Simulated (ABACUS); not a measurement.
FeAgO2:

```
Ag Fe O
1.0
     1.51955    0.87731    6.19667
    -1.51955    0.87731    6.19667
     0.00000   -1.75463    6.19667
Ag Fe O
1 1 2
Direct
  0.00000 0.00000 0.00000
  0.50000 0.50000 0.50000
  0.88880 0.88880 0.88880
  0.11120 0.11120 0.11120
```

```yaml
Program: ABACUS 3.10.1
Task: single point
Functional: PBE
Potentials_or_basis: PseudoDojo NC SR 0.4.1 PBE standard
Cutoff: 1225 eV
Density_cutoff: 4898 eV
Basis: plane waves
k_mesh: 10 × 10 × 10
Occupations: fermi-dirac, width 0.05 eV
Spin: collinear spin, ferromagnetic start
Starting_moments: "[0.0, 3.0, 0.0, 0.0] μB"
```

On this cell: pressure 4.5 GPa; largest force 0.045 eV/Å; net moment 4.92 μB per cell; band gap on the k mesh none (metal or under the smearing width).

The same run follows on a disturbed copy (atoms moved at random, drawn with an rms of 0.05 Å):

```
Ag Fe O
1.0
     1.51955    0.87731    6.19667
    -1.51955    0.87731    6.19667
     0.00000   -1.75463    6.19667
Ag Fe O
1 1 2
Direct
  0.00711 0.97749 0.01695
  0.51785 0.48151 0.49615
  0.88045 0.89892 0.88567
  0.12529 0.11960 0.09440
```

Q: What changes?

A: The energy (extrapolated to zero smearing) moves by +11.8 meV/atom; pressure 5.4 GPa; largest force 0.842 eV/Å; net moment 4.90 μB per cell; band gap on the k mesh none (metal or under the smearing width).

Forces on the atoms (eV/Å):
```
Ag  -0.073  0.099 -0.096
Fe  -0.332  0.202  0.579
O    0.269 -0.054  0.311
O    0.136 -0.248 -0.793
```

Stress tensor (GPa, compression positive):
```
4.85 0.31 0.45
0.31 5.10 0.56
0.45 0.56 6.12
```

Caveats: a cell with one magnetic atom can't hold antiferromagnetic order, which such compounds often take; semilocal functionals often make such compounds metallic where correlation or magnetic order opens a gap, which also shifts bond lengths.

Timing: of two timed runs behind this (PBE single point; inputs of 4 atoms), the shorter took 4.2 min of wall time and the longer 21 min, on 4 MPI ranks of AMD EPYC 9R45 (Zen 5). Launch command: `OMP_NUM_THREADS=1 mpirun -np 4 abacus > log`. The hosts were shared with other jobs, which can slow a run.
